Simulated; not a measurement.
## Na2Au

Method: PBE, scalar-relativistic; no spin polarisation; PAW, 420 eV, Γ-centred 6×6×6 mesh, 0.05 eV Gaussian smearing. The datasets are the program's generated set soft_2.

```yaml
crystal:
  lattice:
    - [-3.71492, 3.71492, 2.81165]
    - [3.71492, -3.71492, 2.81165]
    - [3.71492, 3.71492, -2.81165]
  atoms:
    - { symbol: Na, position: [0.17256, 0.67256, 0.84512] }
    - { symbol: Na, position: [0.67256, 0.82744, 0.50000] }
    - { symbol: Na, position: [0.82744, 0.32744, 0.15488] }
    - { symbol: Na, position: [0.32744, 0.17256, 0.50000] }
    - { symbol: Au, position: [0.75000, 0.75000, 0.00000] }
    - { symbol: Au, position: [0.25000, 0.25000, 0.00000] }
```

The chain of runs began from a cell as deposited in COD, expanded in volume.

The run above is the reference. The same cell was run again with other input settings; several of them aren't fit for production, so the rows show the settings' effect and aren't properties of the material.

```tsv
keys changed	outcome	ΔE (meV/atom)	P (GPa)	gap on the mesh (eV)	cell moment (μB)	largest force component (eV/Å)	SCF iterations	rough core-seconds	new warnings
none (reference)	converged	0.0	0.0	metal	–	0.000	–	–	–
kpoints.mp_grid.grid: [6, 6, 6] → [4, 4, 4]; scf.initial_density.chi_scale: 0.0	converged	-11.4	-0.2	metal	–	0.028	9	7	–
scf.n_extra_bands: 8; scf.occupations.method: "gaussian" → "fermi_dirac"; scf.occupations.width: 0.05 → 0.005	converged	0.1	0.0	metal	–	0.002	7	9	–
scf.occupations.width: 0.05 → null; scf.occupations.method: "gaussian" → "tetrahedron"; basis.ecutwfc: 420 → "800 eV"; hamiltonian.hubbard: {"sites": [{"species": "Au", "l": "d", "u_eff": 4.0}], "double_counting": "amf"}	converged	–	0.0	metal	–	0.009	11	50	band table not solved further; filled band counts differ across k points; tetrahedron derivatives may miss energy slope
hamiltonian.xc: "pbe" → "rpbe"; basis.ecutwfc: 420 → "18.4 Ry"	converged	–	1.5	metal	–	0.028	7	5	cutoff below recommended
hamiltonian.dispersion: "d3bjatm"; scf.occupations.method: "gaussian" → "methfessel_paxton"; scf.occupations.width: 0.05 → 0.3; basis.ecutrho_ratio: 4 → 12	converged	–	-1.5	metal	–	0.008	7	10	–
hamiltonian.hubbard: {"sites": [{"species": "Au", "l": "d", "u_eff": 6.0}], "double_counting": "fll"}	converged	–	0.5	metal	–	0.001	10	14	filled band counts differ across k points
```

ΔE is the energy with the smearing extrapolated to zero. It is left out where the change alters the Hamiltonian or the spin treatment. The varied runs start from atomic densities (corrected by the program's trained start where that serves), with the default search for lower states unless a row changes it.

Problem. What happens with these changes: hamiltonian.hubbard: {"sites": [{"species": "Au", "l": "d", "u_eff": 8.0}], "double_counting": "amf"}; scf.n_extra_bands: 16?

Solution. outcome converged, P (GPa) 0.0, gap on the mesh (eV) metal, largest force component (eV/Å) 0.001, SCF iterations 12, rough core-seconds 17, new warnings filled band counts differ across k points.

Problem. What happens with these changes: scf.occupations.width: 0.05 → null; scf.occupations.method: "gaussian" → "tetrahedron"?

Solution. outcome converged, ΔE (meV/atom) 0.3, P (GPa) 0.0, gap on the mesh (eV) metal, largest force component (eV/Å) 0.009, SCF iterations 7, rough core-seconds 12, new warnings band table not solved further; tetrahedron derivatives may miss energy slope.

The pair part of a dispersion correction pulls inward (a three-body part mostly pushes out), and in metals and ionic crystals with large ions it often overbinds.

1 further run (cut off, refused for memory, with changed atoms or starts, or in doubt) is left out.

Of the reference: Spin–orbit coupling, which matters for such heavy elements, is left out.

Hardware used for the timed runs behind this: 4 threads of Arm Neoverse V2. The hosts were shared with other jobs. The program was a development build.
